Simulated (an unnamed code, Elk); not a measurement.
Y by two all-electron programs

```xyz
2
Lattice="3.6515 0.0000 0.0000 -1.8257 3.1623 0.0000 0.0000 0.0000 5.7474" Properties=species:S:1:pos:R:3 pbc="T T T"
Y     0.0000    2.1082    1.4368
Y     1.8257    1.0541    4.3106
```

Atoms are numbered in the order listed.

The conventional cell has a = 3.651 Å, b = 3.651 Å, c = 5.747 Å, α = 90.00°, β = 90.00°, γ = 120.00°. Y (atom 1) has 12 Y at 3.56 to 3.65 Å as nearest neighbours.

The cell is COD entry 1539818, as deposited and not checked against the literature; nothing was relaxed.

Levels of theory: DFT, PBE, all-electron LAPW, scalar-relativistic (unnamed code); DFT, PBE, all-electron APW+lo, Dirac cores, scalar-relativistic bands (Elk 11.2.3 with local patches).

For LAPW: a Γ-centred 12×12×7 k mesh, Fermi–Dirac smearing of 0.08 eV, basis error target 0.25 meV/atom, no spin polarisation. Elk uses a Γ-centred 9×9×5 k mesh, Fermi–Dirac smearing of 0.0544 eV, R·Kmax = 8 on the mean sphere radius, lmax = 10.

Levels are in eV from the Fermi level of each run, named by the unnamed code's filling and matched by band index.

```csv
quantity,unnamed code,Elk,difference
"third level below zero at L (0.500, 0.000, 0.500)",-22.523,-22.515,+0.008
"highest filled level at L (0.500, 0.000, 0.500)",-1.623,-1.625,-0.002
"lowest empty level at L (0.500, 0.000, 0.500)",0.065,0.066,+0.001
"third empty level at L (0.500, 0.000, 0.500)",1.354,1.356,+0.002
"third level below zero at A (0.000, 0.000, 0.500)",-22.450,-22.441,+0.009
"highest filled level at A (0.000, 0.000, 0.500)",-3.227,-3.230,-0.003
"lowest empty level at A (0.000, 0.000, 0.500)",0.933,0.935,+0.002
"third empty level at A (0.000, 0.000, 0.500)",1.673,1.677,+0.004
"third level below zero at Γ (0.000, 0.000, 0.000)",-22.380,-22.371,+0.009
"highest filled level at Γ (0.000, 0.000, 0.000)",-1.834,-1.836,-0.002
"lowest empty level at Γ (0.000, 0.000, 0.000)",0.829,0.832,+0.003
"third empty level at Γ (0.000, 0.000, 0.000)",1.748,1.750,+0.002
```

Task: How closely do the listed levels (all under 8 eV) agree, and where least?

Result: On average within 4 meV; the largest difference is 9 meV, for the third level below zero at Γ (0.000, 0.000, 0.000). Mesh, smearing or basis can differ between the runs, so the differences give a measure of numerical error and don't rank the programs.

Wall-clock with 2 atoms in the input: unnamed code, 19 s on one thread of Arm Neoverse V2. Time covers all that its run computed. Some hosts were shared with other jobs. The unnamed code was a development build.
